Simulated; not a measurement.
A relaxation computed with an electronic-structure code, from input to last step.

```yaml
crystal:
  lattice:
    - [-1.51435, 1.51435, 1.51435]
    - [1.51435, -1.51435, 1.51435]
    - [1.51435, 1.51435, -1.51435]
  atoms:
    - { symbol: V, position: [0.0, 0.0, 0.0] }
basis:
  ecutwfc: 420
kpoints:
  mp_grid: { grid: [20, 20, 20] }
hamiltonian:
  xc: pbe
scf:
  occupations: { method: gaussian, width: 0.1 }
output:
  forces: true
  stress: true
  eigenvalues: true
relax:
  adjacent_minimum: "off"
  f_tol: 0.005
  max_steps: 80
  cell: { stress_tol: 0.05 }
```

```bash
dft run input.yaml --threads 1 --pin off --max-ram 2560MiB --backend cpu --events-out ev --progress --plain --runs-dir out
```

Theory: DFT PBE, scalar-relativistic, plane waves, PAW.

Of 4 frames 4 are shown, positions in Å and forces in eV/Å; the SCF threshold varies from step to step. Steps run on the plane waves of an earlier cell, with a Pulay correction in the pressure. The basis is chosen afresh for the last frame, the zero of the energies, and at times for earlier ones too; energy and pressure step there, also at an unchanged geometry.

```xyz
1
Lattice="-1.5144 1.5144 1.5144 1.5144 -1.5144 1.5144 1.5144 1.5144 -1.5144" Properties=species:S:1:pos:R:3:forces:R:3 pbc="T T T" step=1 free_energy_over_end_meV_per_atom=7.51 pressure_GPa=-5.43
V     0.0000    0.0000    0.0000    0.0000    0.0000    0.0000
1
Lattice="-1.4959 1.4959 1.4959 1.4959 -1.4959 1.4959 1.4959 1.4959 -1.4959" Properties=species:S:1:pos:R:3:forces:R:3 pbc="T T T" step=2 free_energy_over_end_meV_per_atom=-0.06 pressure_GPa=0.97
V     0.0000    0.0000    0.0000    0.0000    0.0000    0.0000
1
Lattice="-1.4986 1.4986 1.4986 1.4986 -1.4986 1.4986 1.4986 1.4986 -1.4986" Properties=species:S:1:pos:R:3:forces:R:3 pbc="T T T" step=3 free_energy_over_end_meV_per_atom=-0.23 pressure_GPa=-0.04
V     0.0000    0.0000    0.0000    0.0000    0.0000    0.0000
1
Lattice="-1.4986 1.4986 1.4986 1.4986 -1.4986 1.4986 1.4986 1.4986 -1.4986" Properties=species:S:1:pos:R:3:forces:R:3 pbc="T T T" step=4 free_energy_over_end_meV_per_atom=0.00 pressure_GPa=-0.04
V     0.0000    0.0000    0.0000    0.0000    0.0000    0.0000
```

Time: 11 s on 1 thread of Arm Neoverse V1 (shared host), peak memory 0.32 GiB.